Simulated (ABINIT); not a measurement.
Runs of ABINIT 10.8.3 (patched build) on TaRu. The structure is cubic, space group Pm-3m (No. 221). Conventional cell: a = 3.187 Å, b = 3.187 Å, c = 3.187 Å, α = 90.00°, β = 90.00°, γ = 90.00°. Ta (site symmetry m-3m) has 8 Ru at 2.76 Å as nearest neighbours. Ru (site symmetry m-3m) has 8 Ta at 2.76 Å as nearest neighbours. 

```csv
level,gap on the mesh (eV),pressure (GPa)
BLYP,none,6.3
SCAN,none,-11.9
LDA,none,-15.5
PBEsol,none,(b)
r2SCAN,none,(a)
```

Alike in all rows: task band structure; potentials or basis JTH PAW PBE v2.0; no spin polarisation; cell as given; k mesh 8 × 8 × 8; cutoff (eV) 626; smearing fermi-dirac 0.05 eV.

Question: Estimate the missing entries.

Answer: (a) -6.9; (b) -10.7.

Caveats: the PAW data sets were made with another functional, which shifts forces and pressure a little; spin-orbit coupling is left out, which moves the levels of the heavy elements.

A k mesh can miss the band edges, and the runs leave out spin-orbit coupling on Ru, Ta.

A gap of «none» marks a metal or a gap under the smearing width.

Runs at the PBE level aren't shown here.

Wall times with 2 atoms in the input: LDA band structure, 56 s; BLYP band structure, 63 s; PBEsol band structure, 69 s; r2SCAN band structure, 3.5 min; SCAN band structure, 3.6 min. They ran on one thread of Arm Neoverse V1. Launch command: `abinit run.abi > log 2>&1`. This isn't a like-for-like benchmark. The hosts were shared, so the times are rough.
